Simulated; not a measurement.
Input and command of a calculation (plane waves; scalar-relativistic PAW potentials unless the input names others):

```yaml
crystal:
  lattice:
    - [4.414967611, 0.0, 0.0]
    - [-2.2074838055, 3.823474108, 0.0]
    - [0.0, 0.0, 6.2792550256]
  atoms:
    - { symbol: Ba, position: [0.3333333333, 0.6666666667, 0.25] }
    - { symbol: Ba, position: [0.6666666667, 0.3333333333, 0.75] }
    - { symbol: F, position: [0.0, 0.0, 0.5] }
    - { symbol: F, position: [0.0, 0.0, 0.0] }
    - { symbol: F, position: [0.6666666667, 0.3333333333, 0.25] }
    - { symbol: F, position: [0.3333333333, 0.6666666667, 0.75] }
basis:
  ecutwfc: 420
kpoints:
  mp_grid: { grid: [6, 6, 4] }
hamiltonian:
  xc: lda+u
scf:
  occupations: { method: gaussian, width: 0.02 }
  max_iter: 60
output:
  forces: true
  eigenvalues: true
  stress: true
```

```bash
dft run input.yaml --threads 4 --pin off --max-ram 9216MiB --backend cpu --events-out ev --progress --plain --runs-dir out
```

Question: Will this input run?

Answer: The program refuses it, because of an unknown functional (hamiltonian.xc: "pbe" → "lda+u"). With the sound run's settings it is accepted.

Abridged log:
```
Error: YAML parse error: error: line 18 column 7: hamiltonian.xc: unknown variant `lda+u`, expected one of `lda`, `lda-pw`, `pw92`, `pbe`, `pbesol`, `rpbe`, `revpbe`, `blyp`, `pbe0`, `revpbe0`, `b3lyp`, `b3lyp5`, `hse06`, `wpbeh`, `hiss`, `lc_wpbe`, `cam_b3lyp`, `hf`, `r2scan`, `r2scanh`, `r2scan0`, `r2scan50`
  --> <input>:18:7
   |
16 |   mp_grid: { grid: [6, 6, 4] }
17 | hamiltonian:
18 |   xc: lda+u
   |       ^ hamiltonian.xc: unknown variant `lda+u`, expected one of `lda`, `lda-pw`, `pw92`, `pbe`, `pbesol`, `rpbe`, `revpbe`, `blyp`, `pbe0`, `revpbe0`, `b3lyp`, `b3lyp5`, `hse06`, `wpbeh`, `hiss`, `lc_wpbe`, `cam_b3lyp`, `hf`, `r2scan`, `r2scanh`, `r2scan0`, `r2scan50`
19 | scf:
20 |   occupations: { method: gaussian, width: 0.02 }
   |
```